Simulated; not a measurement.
Input and command of a calculation (plane waves; scalar-relativistic PAW potentials unless the input names others):

```yaml
crystal:
  lattice:
    - [0.0, 2.2748372359, 2.2748372359]
    - [2.2748372359, 0.0, 2.2748372359]
    - [2.2748372359, 2.2748372359, 0.0]
  atoms:
    - { symbol: B, position: [0.0, 0.0, 0.0] }
    - { symbol: As, position: [0.75, 0.75, 0.75] }
basis:
  ecutwfc: 420
kpoints:
  mp_grid: { grid: [10, 10, 10] }
hamiltonian:
  xc: lda
scf:
  occupations: { method: fixed }
  mixing: { algorithm: anderson, beta: 0.001, ndim: 1 }
  max_iter: 50
output:
  forces: true
  eigenvalues: true
  stress: true
```

```bash
dft run input.yaml --threads 1 --pin off --max-ram 3072MiB --backend cpu --events-out ev --progress --plain --runs-dir out
```

Abridged log:
```
Basis set: ecut = 420 eV, 459 PW (Γ)
Bands: 13, of which v1, the nominal top of the filled ones, is band 9 counted from 1 (8 counted from 0)
Symmetry: 24 space group operations
k-points: 47 of 1000 (time reversal used)
SCF iter   1: F=—  HF=-4923.349565 eV  |F-HF|=—  |Δ(HF+E_count)|=         —  Δρ=7.56e-3  dr2=1.13e-2  ethr=1.77e-3  ⟨swp⟩=4.5  Hψ=3091  notcnv=0  defer=78
SCF iter   2: F=—  HF=-4923.349337 eV  |F-HF|=—  |Δ(HF+E_count)|=   2.28e-4  Δρ=7.54e-3  dr2=1.08e-2  ethr=6.30e-5  ⟨swp⟩=1.0  Hψ=987  notcnv=0  defer=29
SCF iter   3: F=—  HF=-4923.349327 eV  |F-HF|=—  |Δ(HF+E_count)|=   9.78e-6  Δρ=7.53e-3  dr2=1.08e-2  ethr=5.99e-5  ⟨swp⟩=1.0  Hψ=611  notcnv=0  defer=5
SCF iter   4: F=—  HF=-4923.349317 eV  |F-HF|=—  |Δ(HF+E_count)|=   1.02e-5  Δρ=7.52e-3  dr2=1.07e-2  ethr=5.97e-5  ⟨swp⟩=1.0  Hψ=611  notcnv=0
SCF iter   5: F=—  HF=-4923.349306 eV  |F-HF|=—  |Δ(HF+E_count)|=   1.02e-5  Δρ=7.51e-3  dr2=1.07e-2  ethr=5.96e-5  ⟨swp⟩=1.0  Hψ=611  notcnv=0
SCF iter   6: F=—  HF=-4923.349296 eV  |F-HF|=—  |Δ(HF+E_count)|=   9.95e-6  Δρ=7.51e-3  dr2=1.07e-2  ethr=5.94e-5  ⟨swp⟩=1.0  Hψ=611  notcnv=0
SCF iter   7: F=—  HF=-4923.349287 eV  |F-HF|=—  |Δ(HF+E_count)|=   9.47e-6  Δρ=7.50e-3  dr2=1.06e-2  ethr=5.93e-5  ⟨swp⟩=1.0  Hψ=611  notcnv=0
SCF iter   8: F=—  HF=-4923.349277 eV  |F-HF|=—  |Δ(HF+E_count)|=   9.80e-6  Δρ=7.49e-3  dr2=1.06e-2  ethr=5.92e-5  ⟨swp⟩=1.0  Hψ=611  notcnv=0
   ...
SCF iter  43: F=—  HF=-4923.348946 eV  |F-HF|=—  |Δ(HF+E_count)|=   9.03e-6  Δρ=7.19e-3  dr2=9.75e-3  ethr=5.43e-5  ⟨swp⟩=1.0  Hψ=611  notcnv=0
SCF iter  44: F=—  HF=-4923.348937 eV  |F-HF|=—  |Δ(HF+E_count)|=   8.52e-6  Δρ=7.18e-3  dr2=9.73e-3  ethr=5.42e-5  ⟨swp⟩=1.0  Hψ=611  notcnv=0
SCF iter  45: F=—  HF=-4923.348928 eV  |F-HF|=—  |Δ(HF+E_count)|=   9.30e-6  Δρ=7.17e-3  dr2=9.70e-3  ethr=5.40e-5  ⟨swp⟩=1.0  Hψ=611  notcnv=0
SCF iter  46: F=—  HF=-4923.348919 eV  |F-HF|=—  |Δ(HF+E_count)|=   9.12e-6  Δρ=7.16e-3  dr2=9.68e-3  ethr=5.39e-5  ⟨swp⟩=1.0  Hψ=611  notcnv=0
SCF iter  47: F=—  HF=-4923.348910 eV  |F-HF|=—  |Δ(HF+E_count)|=   8.83e-6  Δρ=7.15e-3  dr2=9.65e-3  ethr=5.38e-5  ⟨swp⟩=1.0  Hψ=611  notcnv=0
SCF iter  48: F=—  HF=-4923.348896 eV  |F-HF|=—  |Δ(HF+E_count)|=   1.42e-5  Δρ=7.15e-3  dr2=9.63e-3  ethr=5.36e-5  ⟨swp⟩=1.0  Hψ=1410  notcnv=0
SCF iter  49: F=—  HF=-4923.348887 eV  |F-HF|=—  |Δ(HF+E_count)|=   9.00e-6  Δρ=7.14e-3  dr2=9.61e-3  ethr=5.35e-5  ⟨swp⟩=1.0  Hψ=1410  notcnv=0
SCF iter  50: F=—  HF=-4923.348878 eV  |F-HF|=—  |Δ(HF+E_count)|=   8.98e-6  Δρ=7.13e-3  dr2=9.58e-3  ethr=5.34e-5  ⟨swp⟩=1.0  Hψ=1410  notcnv=0
Error: did not converge after 50 iterations: dr2 = 9.58e-3 (threshold 1.00e-7), under the density mixer `anderson`; at k-index 0, counted from 0 in this SCF's own list of k-points, the highest band that the last eigensolve's fill by count filled, 13.333761 eV, and the lowest that it left empty, 16.768049 eV, lay 3.434e0 eV apart, the closest at any k-point: where those lie closer than the levels still move from one iteration to the next, and no symmetry of the run holds them equal, such a fill need not settle, and opposed starting moments at zero total moment, or else a narrow smearing, may se ...
```

Question: Find the fault.

Answer: The fault is mixing far too weak (scf.mixing: not typed → {"algorithm": "anderson", "beta": 0.001, "ndim": 1}, the first being the value of the sound run). Setting it back cures it. The run stopped without converging. A reference run on usual settings, whose relaxation ended at this geometry, converged, and the end of its own relaxation has pressure 22.00 GPa, largest force 0.000 eV/Å, gap on the mesh 0.99 eV (its cell was held, or driven to that pressure on purpose).

It took 9.2 s on 1 thread of Intel(R) Xeon(R) Processor @ 2.50GHz (Skylake/Cascade Lake), on a shared host, peak memory 0.27 GiB.